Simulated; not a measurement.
## Calculated gradients around a point defect for ZrO2 with nitrogen replacing O

Defect: nitrogen replacing O, cell charge -1, 48 atoms; a supercell of ZrO2 (baddeleyite type, P2_1/c) built from a measured structure from the Crystallography Open Database (COD), with the ions relaxed around the defect (PBE).

```xyz
48
Lattice="-5.9885 5.2087 5.2420 4.2956 -5.2087 5.2420 5.9885 5.2087 -5.2420" Properties=species:S:1:pos:R:3 pbc="T T T"
Zr    1.2281    0.2578    1.1134
Zr    0.4026    0.2119    6.3474
Zr    1.2426    5.4352    1.1031
Zr    6.3903    0.2197    1.0891
Zr    3.4618    2.8140    1.5275
Zr   -1.6814    8.0356    1.5059
Zr   -2.5212    2.8300    6.7650
Zr   -1.6186    2.7989    1.5342
Zr    3.0465    4.9807    4.1451
Zr    3.8900    4.9853   -1.0933
Zr    3.0486   -0.2151    4.1518
Zr   -2.1124    4.9908    4.1444
Zr    0.7905    2.3565    3.6679
Zr    5.9553   -2.8324    3.7256
Zr    6.8114    2.3940   -1.5196
Zr    5.9713    2.3912    3.7136
N     0.1135    1.7866    1.7595
O    -0.7606    1.7787    7.0119
O     0.0872    6.9901    1.7720
O     5.2364    1.7826    1.7575
O     4.6276    4.3680    0.8539
O    -0.5058    9.5519    0.8216
O    -1.3619    4.3896    6.1074
O    -0.5252    4.4244    0.8638
O     4.2095    3.4242    3.4676
O     5.0524    3.4459   -1.7809
O     4.2058   -1.7809    3.4853
O    -0.9516    3.4461    3.5016
O    -0.3565    0.8262    4.4247
O     4.8300   -4.4182    4.3415
O     5.6399    0.8404   -0.8539
O     4.8231    0.8255    4.3901
O     1.9129    3.9734    2.5215
O     7.0302   -1.2628    2.5151
O     1.8961   -1.2573    2.5253
O     1.0261   -1.2460    7.7735
O     2.8326    1.3468    0.0952
O     1.9737    1.3386    5.3469
O     2.8299    6.5448    0.1142
O     7.9558    1.3387    0.0928
O     2.4768    1.2541    2.7438
O    -2.7414    6.4747    2.7230
O     2.3992    6.4811    2.7289
O     3.2362    6.4593   -2.5119
O     1.4643    3.8715    5.1370
O     2.3130    3.8633   -0.1033
O     1.4650   -1.3401    5.1298
O    -3.6453    3.8337    5.1315
```

Atom numbers follow the list; atoms alike are taken as one site, whose name carries the number of the first.

The defect sits at fractional position (0.3393, 0.2065, 0.2102).

All values are calculated (DFT, PBE, plane waves and PAW (field gradients read without the response of the frozen cores, which leaves them typically 4 to 6 % off), scalar-relativistic, 420 eV cutoff, Γ-centred 3×4×3 k-points, Fermi–Dirac smearing 0.01 eV, cell charge -1), not measured.

Conventions: |V_zz| ≥ |V_yy| ≥ |V_xx|, η = (V_xx − V_yy)/V_zz, C_Q = eQV_zz/h.

Moments used: Q(14N) = 20.44 mb; Q(91Zr) = -176.0 mb; Q(17O) = -25.58 mb.

(1) What gradients do the nuclei at and around the defect feel?

Answers

(1) The run is not spin-polarised.

| site | atoms alike | distance (Å) | to the next image (Å) | V_zz (10²¹ V/m²) | η | C_Q (MHz) |
| --- | --- | --- | --- | --- | --- | --- |
| N | 1 | 0.00 | 8.55 | 2.26 | 0.70 | 1.12 |
| Zr1 | 1 | 2.00 | 7.64 | -6.48 | 0.91 | 27.6 |
| Zr8 | 1 | 2.02 | 7.02 | 7.92 | 0.75 | -33.7 |
| Zr13 | 1 | 2.10 | 6.76 | -5.34 | 0.85 | 22.7 |
| O41 | 1 | 2.61 | 6.61 | 1.37 | 0.90 | -0.847 |
| O28 | 1 | 2.63 | 7.01 | 1.19 | 0.38 | -0.735 |
| O24 | 1 | 2.86 | 6.23 | -1.29 | 0.97 | 0.800 |
| O30 | 1 | 2.87 | 6.83 | -1.38 | 0.93 | 0.853 |
| O29 | 1 | 2.87 | 6.88 | 1.05 | 0.59 | -0.652 |
| O22 | 1 | 2.88 | 6.21 | -1.22 | 0.89 | 0.757 |
| O33 | 1 | 2.93 | 5.95 | -1.18 | 0.84 | 0.730 |
| O40 | 1 | 2.99 | 6.24 | 1.07 | 0.56 | -0.660 |
| O42 | 1 | 5.33 | 5.57 | 1.06 | 0.91 | -0.653 |
| Zr7 | 1 | 5.35 | 5.66 | 5.68 | 0.28 | -24.2 |

The nearest sites are listed, then the nearest (where missing) and the farthest of each element: 14 of 48 sites, with |V_zz| up to 6.51 on the others.

In the pure host the sites of O and Zr aren't cubic and carry a gradient already, which isn't given here, so their values aren't the defect's effect alone.

The impurity has 3 Zr at 2.00–2.10 Å.

The defect repeats with the cell of 48 atoms, so it feels its images. O42 and Zr7 lie about as near to a second image as to the first, so V_zz and η there (zeros too) aren't those beside a lone defect. A uniform background compensates the cell's charge. Without spin–orbit coupling (the program notes it for Zr) the gradients can shift by some per cent, and by up to a factor of two, as the program warns. Where η is near 1 the sign of V_zz means little.

Timing: the run behind this (48 atoms in its input) took 9.6 min of wall time on 4 threads of Arm Neoverse V2, with a peak memory of 4.4 GiB. Launch command: `dft run input.yaml --threads 4 --pin off --max-ram 8192MiB --backend cpu --events-out ev --progress --plain --runs-dir out`. The machine was shared with other jobs. The program was a development build.
